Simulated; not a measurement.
# TiAu under changes of volume

One of the cells (17.588 Å³/atom); the others are scaled copies at fixed shape and fractional positions:

```xyz
2
Lattice="2.9865 0.0000 0.0000 -1.4932 2.5864 0.0000 0.0000 0.0000 4.5540" Properties=species:S:1:pos:R:3 pbc="T T T"
Au    0.0000    1.7242    2.2770
Ti    0.0000    0.0000    0.0000
```

Measurements of this composition are mostly on another form, of space group No. 51.

- Program: an electronic-structure code
- Functional: PBEsol
- Potentials or basis: all-electron LAPW, scalar-relativistic
- Cutoff: 256 eV (chosen from the basis error)
- Basis error allowed: 0.0005 eV/atom
- k mesh: 10 × 10 × 6
- Occupations: fermi-dirac, width 0.05 eV
- Spin: no spin polarisation

```tsv
volume (Å³/atom)	energy over the lowest point (meV/atom)	pressure (GPa)
16.533	0.00	1.0
16.884	1.54	-2.1
17.236	?	?
17.588	23.07	-7.3
17.940	41.61	-9.4
18.291	64.51	-11.3
18.643	91.25	-12.9
```

Q: What does the run at 17.236 Å³/atom give?

A: Energy over the lowest point 9.49 meV/atom; pressure -4.9 GPa.

Worked out: A Birch-Murnaghan fit of order 3 (a polynomial in V^(-2/3)) to the other rows has its minimum at 16.63 Å³/atom with B0 = V·E''(V) = 151 GPa and B' = 5.0 at fixed shape and positions, which overstates the stiffness. It gives 9.48 meV/atom at 17.236 Å³/atom, against the run's 9.49, and -dE/dV = -5.0 GPa, against -4.9.

Energies are extrapolated to zero smearing.

Cost: 7 timed runs behind this (PBEsol single point; inputs of 2 atoms) needed 28 to 31 s of wall time each (median 29 s), on one thread of Arm Neoverse V2. Launch command: `dft run input.yaml --threads 1 --pin off --max-ram 3072MiB --backend cpu --events-out ev --progress --plain --runs-dir out`. The hosts were shared with other jobs. The program was a development build.
